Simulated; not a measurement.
TiTeAs: computed properties

Computed with DFT PBEsol, scalar-relativistic, plane waves, PAW.

Plane waves to 420 eV, a k mesh through Γ of 12×12×12 on the computed 6-atom cell and Gaussian smearing (0.10 eV); no spin polarisation.

The structure is relaxed at this level of theory with its symmetry kept.

The structure is orthorhombic, space group Immm (No. 71). The conventional cell has a = 3.536 Å, b = 5.228 Å, c = 12.681 Å, α = 90.00°, β = 90.00°, γ = 90.00°. Ti (site symmetry mm2) is surrounded by 4 As at 2.67 Å and 4 Te at 2.82 to 2.86 Å and 1 Ti at 2.99 Å. Te (site symmetry mm2) is surrounded by 4 Ti at 2.82 to 2.86 Å. As (site symmetry m2m) has 2 As at 2.58 to 2.65 Å and 4 Ti at 2.67 Å as nearest neighbours.

```
Volume per atom                                                   : 19.53 Å³
Formation energy from the elements' standard states (uncorrected) : -0.768 eV/atom
Kohn–Sham band gap                                                : none (metal)
Density of states at the Fermi level                              : 0.56 states/eV per cell
Löwdin character within 0.5 eV of the Fermi level                 : Ti 3d 50 %, Te 5p 22 %, As 4p 20 %
Bader charges (e)                                                 : Ti (2 in the cell) 1.27, Te (2 in the cell) -0.57, As (2 in the cell) -0.70
```

Spin-orbit coupling is left out, which matters for the bands of heavy elements.

Cost: 1 run of about 8.3 core-minutes, on Arm Neoverse V1 (shared hosts).